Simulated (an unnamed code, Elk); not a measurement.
## Do Elk and the unnamed code agree on ThTe (Pm-3m)?

```yaml
crystal:
  lattice:
    - [3.83800, 0.00000, 0.00000]
    - [0.00000, 3.83800, 0.00000]
    - [0.00000, 0.00000, 3.83800]
  atoms:
    - { symbol: Th, position: [0.50000, 0.50000, 0.50000] }
    - { symbol: Te, position: [0.00000, 0.00000, 0.00000] }
```

Cell and positions are as listed in the database, not relaxed. Both programs use PBEsol, scalar-relativistic bands, a 8×8×8 mesh for the density and a 12×12×12 mesh for the levels. Elk 11.2.3 with local patches: APW+lo, RKmax 7.5, extra and conduction local orbitals on the fine mesh. The unnamed code: LAPW with a basis error target of 1 meV/atom.

(1) How do the interband spectra along x compare, as means of ε₂ over windows of 3 eV (independent particles; Gaussian lines of σ = 0.15 eV in the unnamed code, Lorentzian lines of half width 0.11 eV in Elk)?

(2) And the Drude plasma energy along x?

## Answers

(1) 

| window (eV) | Elk | unnamed code | unnamed code/Elk |
| --- | --- | --- | --- |
| 3 to 6 | 13.74 | 14.28 | 1.04 |
| 6 to 9 | 4.41 | 4.31 | 0.98 |
| 9 to 12 | 2.06 | 2.06 | 1.00 |
| 12 to 15 | 0.75 | 0.72 | 0.96 |
| 15 to 18 | 0.38 | 0.32 | 0.85 |

Lorentzian tails move some weight between windows, most of all next to a gap or a strong peak.

(2) Elk's sum at the mesh points (smearing 0.11 eV) gives 4.63 eV, the unnamed code's at the mesh points (smearing 0.027 eV) 3.41 eV, and a sum over the unnamed code's slopes with each state quadratic over its cell 4.25 eV. Sums at mesh points hang on mesh and smearing, so their spread is mostly sampling and not basis.

Caveats: no spin-orbit coupling on heavy atoms; these sums move with the mesh, by several per cent and more for small sheets.

Wall time of the runs with 2 atoms in the input: PBEsol band structure in the unnamed code, 2.5 min on one thread of Arm Neoverse N1. The hosts were shared, and the unnamed code was a development build.
